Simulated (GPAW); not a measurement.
# MoP (P-6m2) in GPAW: further runs, part 3 of 3

GPAW 26.7.0.

**4. Band structure, PBE+U**

The input, run.py:

```python
from ase.dft.bandgap import bandgap
from ase.io import read, write
from ase.units import GPa
from gpaw import GPAW, PW

atoms = read('POSCAR')

calc = GPAW(mode=PW(600),
            xc='PBE',
            kpts={'size': (7, 7, 6), 'gamma': True},
            occupations={'name': 'fermi-dirac', 'width': 0.05},
            setups={'Mo': ':d,1.0'},
            nbands=20,
            convergence={'density': 1e-05, 'energy': 1e-05},
            maxiter=150,
            txt='gpaw.txt')
atoms.calc = calc
energy = atoms.get_potential_energy()
forces = atoms.get_forces()
stress = atoms.get_stress()
calc.write('gs.gpw')
write('result.traj', atoms)
print(f'Energy: {energy:.6f} eV')
print('Forces (eV/A):')
print(forces.round(4))
print('Stress (GPa):', (stress / GPa).round(3))
print('Fermi level:', round(calc.get_fermi_level(), 4), 'eV')
print(f'Gap: {bandgap(calc)[0]:.4f} eV, direct: {bandgap(calc, direct=True)[0]:.4f} eV')

path = atoms.cell.bandpath('GMKGALHA,LM,KH', npoints=100, eps=1e-4)
bs_calc = calc.fixed_density(kpts=path, symmetry='off', nbands=30,
                             convergence={'bands': 'CBM+6.0', 'eigenstates': 1e-6}, txt='bands.txt')
bs = bs_calc.band_structure()
bs.write('bs.json')
print(f'Gap on the path: {bandgap(bs_calc)[0]:.4f} eV')
```

The input, POSCAR:

```
MoP
1.0
    3.2230000000      0.0000000000      0.0000000000
   -1.6115000000      2.7911998764      0.0000000000
    0.0000000000      0.0000000000      3.1910000000
Mo P
1 1
Direct
    0.0000000000      0.0000000000      0.0000000000
    0.3333333333      0.6666666667      0.5000000000
```

Potentials or basis: GPAW PAW data sets (gpaw-data 1.2.1), pw.

On the command line:

```sh
> OMP_NUM_THREADS=1 python run.py
```

gpaw.txt:

```text
__  _  _
 | _ |_)|_||  |
 |__||  | ||/\| - 26.7.0

Input parameters:
  mode=PW(ecut=600.0),
  convergence={'density': 1e-05, 'energy': 1e-05},
  kpts=MonkhorstPack(size=(7, 7, 6), gamma=True),
  maxiter=150,
  nbands=20,
  occupations=Occupations(name='fermi-dirac', width=0.05),
  setups={'Mo': ':d,1.0'},
  xc=XC(name='PBE')

Diagonalizing LCAO Hamiltonian
Converting LCAO to pw mode

         P

       Mo

Atoms  # Å, Bohr magnetons
|   | symbol |         x |        y |        z |    initial magnetic moments |
|---|--------|-----------|----------|----------|-----------------------------|
| 0 |     Mo |  0.000000 | 0.000000 | 0.000000 | ( 0.0000,  0.0000,  0.0000) |
| 1 |      P | -0.000000 | 1.860800 | 1.595500 | ( 0.0000,  0.0000,  0.0000) |

Unit cell  # Å
| periodic |         x |        y |        z |  lengths |     angles |
|----------|-----------|----------|----------|----------|------------|
|      yes |  3.223000 | 0.000000 | 0.000000 | 3.223000 |  90.000000 |
|      yes | -1.611500 | 2.791200 | 0.000000 | 3.223000 |  90.000000 |
|      yes |  0.000000 | 0.000000 | 3.191000 | 3.191000 | 120.000000 |

Number of symmetries: 12
Symmetry operations  # r_c * U_cc + t_c -> r_c
|    | kind |            matrix            |
|----|------|------------------------------|
|  0 |  σ   |  1, 1, 0,  0,-1, 0,  0, 0, 1 |
|  1 |  C2  |  1, 1, 0,  0,-1, 0,  0, 0,-1 |
|  2 |  E   |  1, 0, 0,  0, 1, 0,  0, 0, 1 |
|  3 |  σ   |  1, 0, 0,  0, 1, 0,  0, 0,-1 |
|  4 |  C3  |  0, 1, 0, -1,-1, 0,  0, 0, 1 |
|  5 |  S3  |  0, 1, 0, -1,-1, 0,  0, 0,-1 |
|  6 |  σ   |  0,-1, 0, -1, 0, 0,  0, 0, 1 |
|  7 |  C2  |  0,-1, 0, -1, 0, 0,  0, 0,-1 |
|  8 |  σ   | -1, 0, 0,  1, 1, 0,  0, 0, 1 |
|  9 |  C2  | -1, 0, 0,  1, 1, 0,  0, 0,-1 |
| 10 |  C3  | -1,-1, 0,  1, 0, 0,  0, 0, 1 |
| 11 |  S3  | -1,-1, 0,  1, 0, 0,  0, 0,-1 |

BZ-sampling:
  Number of BZ points: 294
  Number of IBZ points: 32

  Monkhorst-Pack size: [7, 7, 6]
  Monkhorst-Pack shift: [0.0, 0.0, 0.08333333333333333]

K-points  # in reciprocal-cell coordinates
|     |                                coordinates |     weight |
|-----|--------------------------------------------|------------|
|   0 | (  0.00000000,   0.00000000,   0.00000000) | 0.00340136 |
|   1 | (  0.00000000,   0.00000000,   0.16666667) | 0.00680272 |
|   2 | (  0.00000000,   0.00000000,   0.33333333) | 0.00680272 |
|   3 | (  0.00000000,   0.00000000,   0.50000000) | 0.00340136 |
|   4 | (  0.14285714,   0.00000000,   0.00000000) | 0.02040816 |
|   5 | (  0.14285714,   0.00000000,   0.16666667) | 0.04081633 |
|   6 | (  0.14285714,   0.00000000,   0.33333333) | 0.04081633 |
|   7 | (  0.14285714,   0.00000000,   0.50000000) | 0.02040816 |
|   8 | (  0.28571429,  -0.14285714,   0.00000000) | 0.02040816 |
|   9 | (  0.28571429,  -0.14285714,   0.16666667) | 0.04081633 |
| ... |                                            |            |
|  31 | (  0.42857143,   0.42857143,   0.50000000) | 0.02040816 |

Plane wave coefficients: 972
Cutoff: 600.0 eV

Spin-components: 1 (collinear spins)
Bands:           20
Projectors:      11
Spin-degeneracy: 2
Datatype:        complex128

Parallelization:
  kpt:    1
  domain: 1
  band:   1

Density:
  Valence electrons: 19.0
  Components: 1
  Grid points: [20 20 20]
  Charge: 0.0  # |e|

Potential:
  Grid points: [20 20 20]

species:
  Mo:
    name:    Molybdenum
    Z:       42.0
    valence: 14
    core:    28
    charge:  0.0  # [|e|]
    Hubbard: {U: 1.0,  # eV
              l: 2,
              scale: True}
    compensation charges:
      type: gauss
      rc: 0.38  # [Å]
      lmax: 2
    cutoffs:
      filter: 2.16  # [Å]
      core: 1.42  # [Å]
    projectors
    | kind |    occ | energy [eV] | rcut [Å] |
    |------|--------|-------------|----------|
    |   4s |  2.000 |     -64.307 |    1.238 |
    |   5s |  1.000 |      -4.084 |    1.238 |
    |   4p |  6.000 |     -38.491 |    1.296 |
    |   5p |  0.000 |      -1.044 |    1.296 |
    |   4d |  5.000 |      -3.754 |    1.296 |
    |    d |        |      23.458 |    1.296 |

    Using partial waves for Mo as LCAO basis

  P:
    name:    Phosphorus
    Z:       15.0
    valence: 5
    core:    10
    charge:  0.0  # [|e|]
    compensation charges:
      type: gauss
      rc: 0.30  # [Å]
      lmax: 2
    cutoffs:
      filter: 1.69  # [Å]
      core: 1.81  # [Å]
    projectors
    | kind |    occ | energy [eV] | rcut [Å] |
    |------|--------|-------------|----------|
    |   3s |  2.000 |     -13.968 |    0.953 |
    |   3p |  3.000 |      -5.506 |    0.953 |
    |    s |        |      13.244 |    0.953 |
    |    p |        |      21.705 |    0.953 |
    |    d |        |       0.000 |    0.953 |

    Using partial waves for P as LCAO basis

Reference energy: -119436.986290  # eV

eigensolver:
  PPCG
  Converge bands: occupied
  niter=2

density mixing:
  MSR1-Mixer
  Pratt-step length: 0.05
  Maximum mixing coefficient: 0.75
  Old densities: 10
  SVD Regularization: 0.005
  Good broyden scale: 1.0
  Trust region scale: 1.0
  Backstep threshold: 4.0
  History deletion threshold: 6.0
  Fourier metric: weight=20.0, sigma=0.015

occupation numbers:
  Fermi-Dirac:
    width: 0.0500  # eV

poisson solver:
  ecut: 4800.0  # eV

xc functional:
  name: PBE with 2 nearest neighbor stencil

convergence criteria:
- Maximum integral of absolute [dens]ity change: 1e-05 electrons / valence electron
- Maximum [total energy] change in last 3 cyles: 1e-05 eV / valence electron
- Maximum integral of absolute [eigenst]ate change: 4e-08 eV^2 / valence electron
maximum number of iterations: 150

SCF iterations
|iter     | |      energy | eigst |  dens |
|---------|-|-------------|-------|-------|
|iter:   1| |  -17.887279 | +0.53 |       |
|iter:   2| |  -17.549467 | -1.89 | -0.98 |
|iter:   3| |  -16.739531 | -1.25 | -1.05 |
|iter:   4| |  -16.736001 | -2.90 | -1.63 |
|iter:   5| |  -16.741130 | -3.11 | -1.91 |
|iter:   6| |  -16.741355 | -4.54 | -2.57 |
|iter:   7| |  -16.741368 | -5.80 | -3.35 |
|iter:   8| |  -16.741369c| -7.32 | -4.05 |
|iter:   9| |  -16.741369c| -7.63c| -4.78 |
|iter:  10| |  -16.741369c| -8.78c| -5.43c|

Converged in 10 steps
Energy contributions relative to reference atoms: (reference = -119436.986290)

Energy contributions:
  Kinetic:          -3.695688
  Coulomb:           0.277886
  Zero:             -0.324961
  External:          0.000000
  Xc:              -12.994194
  Entropy:          -0.008826
  Spinorbit:         0.000000
  ----------------------------
  Free energy:     -16.745782
  Extrapolated:    -16.741369

dipole moment: (-7.863408, -9.325312, -11.888441)  # |e|*Ang

Fermi level: 12.346
Eigenvalues  # (at kpt = [0.000, 0.000, 0.000])
| band index |      eig [eV] | occ [0-2] |
|------------|---------------|-----------|
|          0 |       -48.786 |     2.000 |
|          1 |       -22.995 |     2.000 |
|          2 |       -22.753 |     2.000 |
|          3 |       -22.753 |     2.000 |
|          4 |        -1.469 |     2.000 |
|          5 |         8.401 |     2.000 |
[... 9 lines left out ...]
|         15 |        21.373 |     0.000 |
|         16 |        21.467 |     0.000 |
|        ... |               |           |
|         19 |        30.774 |     0.000 |

No gap
No difference between direct/indirect transitions

Forces  # eV/Ang
|       x |       y |       z |
|---------|---------|---------|
| 0.00000 | 0.00000 | 0.00000 |  # Mo   0
| 0.00000 | 0.00000 | 0.00000 |  # P    1

Stress tensor  # eV/Ang^3
|         x |         y |         z |
|-----------|-----------|-----------|
| -0.019367 |  0.000000 |  0.000000 |
| -0.000000 | -0.019367 |  0.000000 |
|  0.000000 |  0.000000 | -0.014360 |

# Writing to gs.gpw (mode='')
```

Results:

* Free energy: -16.7458 eV
* Pressure: 2.8 GPa
* Band gap along the path: none (metal or under the smearing width)

Stress tensor (GPa, compression positive):
```
3.10 0.00 0.00
0.00 3.10 0.00
0.00 0.00 2.30
```

Levels at the corners of the path, in eV from the Fermi level:
```tsv
point	band 5	band 6	band 7	band 8	band 9	band 10	band 11	band 12	band 13	band 14
Γ	-13.82	-3.95	-3.17	-3.17	-0.62	0.31	0.31	4.22	4.22	5.69
M	-11.19	-7.12	-3.84	-3.55	-1.18	-0.38	1.81	2.50	4.72	6.24
K	-10.76	-6.40	-5.15	-3.66	-1.46	0.03	0.87	0.90	6.86	8.92
Γ	-13.82	-3.95	-3.17	-3.17	-0.62	0.31	0.31	4.22	4.22	5.69
A	-11.41	-7.69	-2.64	-2.64	-1.55	-1.55	1.53	3.02	3.02	8.01
L	-10.97	-6.00	-5.20	-4.33	-0.92	1.52	2.04	3.60	5.18	6.25
H	-10.70	-6.77	-5.58	-3.17	-1.19	1.75	3.31	4.29	4.42	5.05
A	-11.41	-7.69	-2.64	-2.64	-1.55	-1.55	1.53	3.02	3.02	8.01
L	-10.97	-6.00	-5.20	-4.33	-0.92	1.52	2.04	3.60	5.18	6.25
M	-11.19	-7.12	-3.84	-3.55	-1.18	-0.38	1.81	2.50	4.72	6.24
K	-10.76	-6.40	-5.15	-3.66	-1.46	0.03	0.87	0.90	6.86	8.92
H	-10.70	-6.77	-5.58	-3.17	-1.19	1.75	3.31	4.29	4.42	5.05
```

Caveat: U without spin polarisation on a metal has little footing; the U is typed as a test and isn't derived for this compound.

**5. Band structure, PBEsol, spin-orbit coupling, no magnetisation**

run.py, as its differences from that of step 4:

```diff
@@ -1,13 +1,24 @@
+import numpy as np
 from ase.dft.bandgap import bandgap
-from ase.io import read, write
+from ase.io import write
+from ase.spacegroup import crystal
 from ase.units import GPa
-from gpaw import GPAW, PW
+from gpaw import GPAW, PW, setup_paths
+from gpaw.spinorbit import soc_eigenstates
 
-atoms = read('POSCAR')
+setup_paths.insert(0, '.')
+
+# Mo 1a
+# P 1d
+atoms = crystal(['Mo', 'P'],
+                basis=[[0.0, 0.0, 0.0],
+                       [0.3333333333, 0.6666666667, 0.5]],
+                spacegroup=187, setting=1,  # P-6m2
+                cellpar=[3.223, 3.223, 3.191, 90.0, 90.0, 120.0],
+                primitive_cell=True)
 
 calc = GPAW(mode=PW(600),
-            xc='PBE',
+            xc='PBEsol',
             kpts={'size': (7, 7, 6), 'gamma': True},
             occupations={'name': 'fermi-dirac', 'width': 0.05},
-            setups={'Mo': ':d,1.0'},
             nbands=20,
@@ -29,3 +40,3 @@
 
-path = atoms.cell.bandpath('GMKGALHA,LM,KH', npoints=100, eps=1e-4)
+path = atoms.cell.bandpath('GMKGALHA,LM,KH', npoints=60, eps=1e-4)
 bs_calc = calc.fixed_density(kpts=path, symmetry='off', nbands=30,
@@ -35 +46,7 @@
 print(f'Gap on the path: {bandgap(bs_calc)[0]:.4f} eV')
+
+soc = soc_eigenstates(bs_calc, theta=0, phi=0)
+np.savetxt('soc_bands.dat', soc.eigenvalues(), fmt='%.4f')
+mesh = soc_eigenstates('gs.gpw', theta=0, phi=0)
+np.savetxt('soc_mesh.dat', mesh.eigenvalues(), fmt='%.4f')
+print('Fermi level with spin-orbit coupling:', round(mesh.fermi_level, 4), 'eV')
```

Potentials or basis: PAW data sets generated in the run's folder for this functional, pw.

On the command line:

```sh
> gpaw-setup -f PBEsol Mo P
> OMP_NUM_THREADS=1 python run.py
```

It converged, with:

```yaml
Free_energy: -19.3573 eV
Pressure: -3.4 GPa
Band_gap_along_the_path: none (metal or under the smearing width)
```

Stress tensor (GPa, compression positive):
```
-2.75  0.00  0.00
 0.00 -2.75  0.00
 0.00  0.00 -4.80
```

Levels at the corners of the path, in eV from the Fermi level:
```csv
point,band 14,band 15,band 16,band 17,band 18,band 19,band 20,band 21,band 22,band 23
Γ,-3.22,-3.16,-3.16,-0.61,-0.61,0.31,0.31,0.41,0.41,4.21
M,-3.82,-3.65,-3.65,-1.18,-1.18,-0.33,-0.33,1.78,1.78,2.42
K,-5.13,-3.65,-3.61,-1.47,-1.39,-0.06,0.09,0.73,0.74,0.80
Γ,-3.22,-3.16,-3.16,-0.61,-0.61,0.31,0.31,0.41,0.41,4.21
A,-2.64,-2.58,-2.58,-1.65,-1.65,-1.51,-1.51,1.37,1.37,3.00
L,-5.21,-4.31,-4.31,-0.97,-0.97,1.50,1.50,1.86,1.86,3.63
H,-5.55,-3.18,-3.16,-1.25,-1.20,1.56,1.57,3.33,3.42,4.21
A,-2.64,-2.58,-2.58,-1.65,-1.65,-1.51,-1.51,1.37,1.37,3.00
L,-5.21,-4.31,-4.31,-0.97,-0.97,1.50,1.50,1.86,1.86,3.63
M,-3.82,-3.65,-3.65,-1.18,-1.18,-0.33,-0.33,1.78,1.78,2.42
K,-5.13,-3.65,-3.61,-1.47,-1.39,-0.06,0.09,0.73,0.74,0.80
H,-5.55,-3.18,-3.16,-1.25,-1.20,1.56,1.57,3.33,3.42,4.21
```

Caveat: spin-orbit coupling was added after a scalar SCF, so levels and gaps hold it while energy, forces, pressure and moments don't; this program's spin-orbit splittings come out too wide for heavy elements.

**6. Summary**

```csv
task,level,potentials or basis,spin,U,cell,k mesh,cutoff (eV),smearing,random start of the orbitals,maxiter,convergence,supercell,supercell k mesh,other keys,mesh quality,gap on the mesh (eV),pressure (GPa)
gruneisen,LDA,"PAW data sets generated in the run's folder for this functional, pw",off,-,relaxed,10 × 10 × 8,510,gaussian 0.1 eV,yes,50,density=1e-06 eigenstates=1e-09,1 × 1 × 1,10 × 10 × 8,"several, not listed",not flagged,none,0.0
Fermi surface,vdW-DF-cx,"GPAW PAW data sets (gpaw-data 1.2.1), other valence, pw",off,-,as given,5 × 5 × 4,510,fermi-dirac 0.01 eV,-,150,-,-,-,-,coarse,none,-
band structure,PBE+U,"GPAW PAW data sets (gpaw-data 1.2.1), pw",off,Mo d U = 1 eV,as given,7 × 7 × 6,600,fermi-dirac 0.05 eV,-,150,-,-,-,-,not flagged,-,2.8
band structure,PBEsol,"PAW data sets generated in the run's folder for this functional, pw","SOC, no magnetisation",-,as given,7 × 7 × 6,600,fermi-dirac 0.05 eV,-,150,-,-,-,-,not flagged,-,-3.4
```

Caveats: some runs use coarse meshes; the cutoff is short for stress and forces, so pressures can be off by a GPa or more (some runs); the density grid can change from cell to cell, which puts small steps into energies and stress (some runs); the PAW data sets were made with another functional, which shifts forces and pressure a little (some runs); U without spin polarisation on a metal has little footing (some runs); the U is typed as a test and isn't derived for this compound (some runs); spin-orbit coupling was added after a scalar SCF, so levels and gaps hold it while energy, forces, pressure and moments don't (some runs); this program's spin-orbit splittings come out too wide for heavy elements (some runs).

Absolute energies hang on the potentials; compare differences alone.
